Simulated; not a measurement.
**VS (P6_3/mmc): zero-pressure volume and bulk modulus with PBEsol + D3(BJ)**

One table from this session's results is given with a row withheld; the runs are named, their logs left out.

Computed with an electronic-structure code (DFT PBEsol + D3(BJ), scalar-relativistic, plane waves, PAW, unless a step's input says otherwise).

2 further runs of the same task are left out: 2 set aside as unsound or not needed. Runs told in other sessions of the task aren't counted.

**The system as given**

It takes space group P6_3/mmc (No. 194, hexagonal). Conventional cell: a = 3.230 Å, b = 3.230 Å, c = 6.185 Å, α = 90.00°, β = 90.00°, γ = 120.00°. V (site symmetry -3m) has 6 S at 2.42 Å in its first shell of neighbours. S (site symmetry -6m2) is surrounded by 6 V at 2.42 Å.

As a file:

```
CELL_PARAMETERS angstrom
3.23007 0.00000 0.00000
-1.61503 2.79732 0.00000
0.00000 0.00000 6.18547
ATOMIC_POSITIONS crystal
V 0.00000 0.00000 0.00000
V 0.00000 0.00000 0.50000
S 0.33333 0.66667 0.25000
S 0.66667 0.33333 0.75000
```

At PBE, an earlier run found -7.18 GPa for this cell of 13.972 Å³/atom (8×8×4 mesh), metallic, no moment left. The cell is stretched at this level.

Set-up of the first run:

Input file input.yaml:

```yaml
crystal:
  lattice:
    - [3.2300654828, -1.0e-10, 0.0]
    - [-1.6150327413, 2.797318764, 0.0]
    - [0.0, 0.0, 6.1854749679]
  atoms:
    - { symbol: V, position: [0.0, 0.0, 0.0], spin: 0.05 }
    - { symbol: V, position: [0.0, 0.0, 0.5], spin: 0.05 }
    - { symbol: S, position: [0.3333333333, 0.6666666667, 0.25] }
    - { symbol: S, position: [0.6666666667, 0.3333333333, 0.75] }
basis:
  ecutwfc: 420
  ecutrho_ratio: 4
kpoints:
  mp_grid: { grid: [8, 8, 4] }
hamiltonian:
  xc: pbesol
  dispersion: d3bj
scf:
  occupations: { method: gaussian, width: 0.05 }
output:
  forces: true
  stress: true
  eigenvalues: true
  populations: true
magnetization:
  spin_polarized: true
relax:
  f_tol: 0.02
  max_steps: 40
  cell: { stress_tol: 0.2, fix: [volume] }
checkpoint:
  read: start.run
  write: ck
  compress: false
  write_wavefunctions: false
  write_every: 100000
```

start.run holds the state of a PBE run on this cell.

Launch:

```console
> dft run input.yaml --threads 4 --pin off --max-ram 8192MiB --backend cpu --events-out ev --progress --plain --runs-dir out
```

Among the steps run: At the given cell; Stepping to 12.575 Å³/atom; Stepping to 12.295 Å³/atom; Volume × 0.98 of the new zero; Volume × 1.02 of the new zero; Volume × 0.96 of the new zero; Volume × 1.04 of the new zero.

One of the session's tables, all rows but one given; the rest of the session is left out.

It belongs to the step «Energy and pressure against volume». 

```
volume (Å³/atom)  energy (meV/atom)  pressure (GPa)
          11.803              13.51            9.05
          12.049                  ?               ?
          12.295               0.00            0.08
          12.541               2.87           -3.73
          12.787              11.28           -7.15
```

Estimate the missing values for volume (Å³/atom) = 12.049.

Worked estimate for «energy (meV/atom)». A straight line through the neighbours (11.803, 13.51) and (12.295, 0.00) gives 13.51 + (0.00 − 13.51) × (12.049 − 11.803) / (12.295 − 11.803) = 6.76; a parabola fitted to 3 rows on both sides gives 3.55.

**Answer.** energy (meV/atom): 3.32; pressure (GPa): 4.32. In «energy (meV/atom)» the line misses by +3.44 and the parabola by +0.23.

Limits of these values: Warnings in the runs' records: seeded moment not kept.

Time and hardware: 8 of the runs behind this (inputs of 4 atoms) took 3.1 to 6.9 s of wall time each (median 6.3 s), on 4 threads of Arm Neoverse V1. Among them: PBE fixed-volume relaxation, 6.9 s. The hosts were shared, and the program was a development build.
